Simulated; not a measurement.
AlCr2:

```
Cr Al
1.0
    -1.46539    1.46539    4.31284
     1.46539   -1.46539    4.31284
     1.46539    1.46539   -4.31284
Cr Al
2 1
Direct
  0.68451 0.68451 0.00000
  0.31549 0.31549 0.00000
  0.00000 0.00000 0.00000
```

The cell is a database's computed one.

Below is the output of the program for this cell. Logs are shortened: lines on timing, memory, paths and dates and some standing lists are left out, and cuts for length are marked.

```text
Warning: RAYON_NUM_THREADS=2 ignored (pool sized by the plan → 2); use --threads N
basis.fft_grid_basis auto: the FFT boxes are laid along the combinations [[1, 0, 1], [0, 1, 1], [0, 0, 1]] of the cell's own vectors, 2.931, 2.931 and 4.785 Å long. The dense box has 20×20×32 points. Along the cell's own vectors, as sized, it would have 32×32×32, 2.56 times as many. Of the 16 symmetry operations that the crystal satisfies within crystal.symmetry.tolerance (time reversal apart; of a slab, those that keep its plane) the dense box along the cell's own vectors carries 16, and the one as laid loses 12 of those. basis.fft_grid_basis: typed keeps the cell's own vectors: state it where this run's energies or levels are differenced outside the engine with another run's, or held beside a run that keeps those vectors.
Engine: dft, x86_64-unknown-linux-gnu
Pseudopotentials: kind: paw
Pseudopotential: Cr, paw, valence charge 14, recommended cutoff 420 eV (normal), Cr.paw
Pseudopotential: Al, paw, valence charge 3, recommended cutoff 420 eV (normal), Al.paw
Functional definition: PBE
  parameter kappa = 0.804
  parameter beta = 0.06672455060314922
  exchange = pbe_x(kappa = kappa, mu = beta*pi^2/3)
  correlation = pbe_c(beta = beta)
Crystal: 3 atoms, lattice volume = 37.045 Å³
Basis set: ecut = 420 eV, 699 PW (Γ), FFT grids on a1+a3, a2+a3, a3, exchange–correlation on 40×40×64 points (8 copies of the dense FFT grid, shifted against one another)
Bands: 23, of which v1, the nominal top of the filled ones, is band 16 counted from 1 (15 counted from 0)
Symmetry: 16 space group operations
Space group: I4/mmm (ITA 139), of the structure as read, at distance tolerance 3.3e-5 Å
Magnetic group: BNS 139.531 (UNI 1191), of the structure as read, at distance tolerance 3.3e-5 Å
k-points: 196 of 2197
Non-local potential: Cr, projectors of the file, l = 0: 3, l = 1: 2, l = 2: 3, l = 3: 1
Non-local potential: Al, projectors of the file, l = 0: 2, l = 1: 2, l = 2: 1
PAW form: soft (Blöchl's): semilocal exchange-correlation on the pseudo side does not see the compensation charge
PAW one-centre angular grid: Cr, 590 points (default); XC on 64 Gauss nodes
PAW one-centre angular grid: Al, 110 points (default); XC on 64 Gauss nodes
Initial density: superposition of atomic densities (chi_scale 0.1, normalization cell)
Starting moments: Σ|m| = 6 μB on 2 of 3 sites
Initial wavefunctions: pseudopotential atomic-orbital guess
Functional: x = pbe(κ = 0.804, μ = 0.2195149727645171), c = pbe(β = 0.06672455060314922)
SCF iter   1: F=—  HF=-7299.578606 eV  |F-HF|=—  |Δ(HF+E_count)|=         —  Δρ=2.54e-1 (↑2.54e-1 ↓9.66e-2)  dr2=1.26e1  dr2_m=9.37e0  M=0.725 μB ∫|m|=0.832 μB  β_m=0.30  ethr=3.10e-3  ⟨swp⟩=4.4  Hψ=33559  notcnv=0
Mixer restart at iter 1: flushing history
[... 20 lines left out ...]
Per-site moments (μB) at R_I (Å): [(1.3075687706744745e-6, 0.9736459807331715), (1.3075687705263077e-6, 0.9736459807331715), (-1.0222654299479002e-7, 1.0778500120156493)]
Free energy (F): -7293.338384 eV
Harris-Foulkes:  -7293.338384 eV  (|F-HF|=3.82e-11)
Internal energy: -7293.338244 eV  (E = F + TS)
E sigma→0 (E₀):  -7293.338314 eV
Entropy (-TS):   -0.000141 eV (-0.047 meV/atom)
Fermi energy:    15.424195 eV
--- Per-component energies (eV) ---
  E_band       = -358.716502
  E_kinetic    = 715.056359
  E_local      = -3421.243849  (includes V_loc(G=0)·N_el)
  E_nonlocal   = 169.792374
  E_hartree    = 1526.122827
  E_xc         = -321.356886
  E_vxc        = -388.329477  (∫ρ·V_xc dr)
  E_paw        = -2859.578922  (= ΣΔE_a)
  E_vpaw       = -486.238760  (= ΣTr[D̂ρ^β])
  E_aug_tail   = 0.000716  (compensation charges beyond the density's cutoff)
  E_ewald      = -3102.130862
  E_smearing   = -0.000141  (= −TS)
  E_closure    = -0.000000  (closes the sum)
  Σ components = -7293.338384   (vs F -7293.338384, Δ=0.00e0)
--- Forces (eV/Å), atoms counted from 1 ---
  atom   1  Cr     0.00000000     0.00000000    -0.02048792
  atom   2  Cr     0.00000000     0.00000000     0.02048792
  atom   3  Al     0.00000000     0.00000000     0.00000000
  max |Σ_I F_I| component: 3.47e-18 eV/Å
--- Stress (GPa, compression-positive) ---
        4.315062      -0.000000       0.000000
       -0.000000       4.315062       0.000000
        0.000000       0.000000       3.058481
  P = ⅓ Tr σ = 3.8962 GPa (38.962 kbar)
--- Band table (eV; the first three rows and the last of 392) ---
  k-point 0 ↑: bands = ["-56.0122", "-55.7236", "-27.4715", "-27.4715", "-27.3883", "-27.1162", "-26.9063", "-26.9063", "5.8734", "11.4449", "12.1048", "13.1642", "14.7553", "15.3943", "15.3943", "15.6133", "15.6133", "15.7360", "17.7247", "17.8646", "19.0742", "23.9341", "25.0799"]
  k-point 1 ↑: bands = ["-56.0028", "-55.7306", "-27.4845", "-27.4686", "-27.4016", "-27.0924", "-26.9305", "-26.9066", "6.0906", "11.5327", "12.2135", "13.1890", "14.4551", "14.8838", "15.3449", "15.3774", "15.9464", "16.3744", "17.6864", "17.9638", "19.0236", "22.8476", "24.0753"]
  k-point 2 ↑: bands = ["-55.9766", "-55.7498", "-27.5204", "-27.4515", "-27.4412", "-27.0358", "-26.9945", "-26.9074", "6.7209", "11.8078", "12.5302", "13.1802", "14.1025", "14.1717", "15.0576", "15.3358", "16.3097", "16.8853", "17.4292", "18.5733", "18.9924", "21.7450", "22.6779"]
  k-point 195 ↓: bands = ["-56.0055", "-55.7291", "-27.4884", "-27.4648", "-27.3680", "-27.1327", "-26.9119", "-26.9079", "7.3317", "9.1380", "11.9507", "12.8691", "14.6705", "15.0420", "15.0895", "15.7324", "16.3953", "16.4198", "16.9174", "17.7021", "21.2641", "22.4754", "24.5939"]
```

**Question.** Write the input and the command behind it.

**Answer.** Single point with PBE, collinear spin, ferromagnetic start. The files as run (others can give the same):

input.yaml
```yaml
crystal:
  lattice:
    - [-1.465389668, 1.465389668, 4.3128422586]
    - [1.465389668, -1.465389668, 4.3128422586]
    - [1.465389668, 1.465389668, -4.3128422586]
  atoms:
    - { symbol: Cr, position: [0.68450727, 0.68450727, 0.0], spin: 3.0 }
    - { symbol: Cr, position: [0.31549273, 0.31549273, 0.0], spin: 3.0 }
    - { symbol: Al, position: [0.0, 0.0, 0.0] }
hamiltonian:
  xc: pbe
  pseudopotentials: { kind: paw }
magnetization:
  spin_polarized: true
kpoints:
  mp_grid: { grid: [13, 13, 13] }
scf:
  occupations: { method: gaussian, width: 0.011 }
output:
  forces: true
  stress: true
  eigenvalues: true
```

Potentials or basis: built-in PAW.
Run with:
```bash
$ dft run input.yaml --threads 2 --pin off --max-ram 5632MiB --backend cpu --events-out ev --progress --plain --runs-dir out
```

Caveat: the starting moments collapsed, and a magnetic state may lie lower; the starting moments weren't kept.

The PBE single point behind this (3 atoms in its input) needed 13 s on 2 threads of Intel Xeon Platinum 8488C (Sapphire Rapids), with a peak memory of 0.59 GiB. The host was shared with other jobs. The program was a development build.
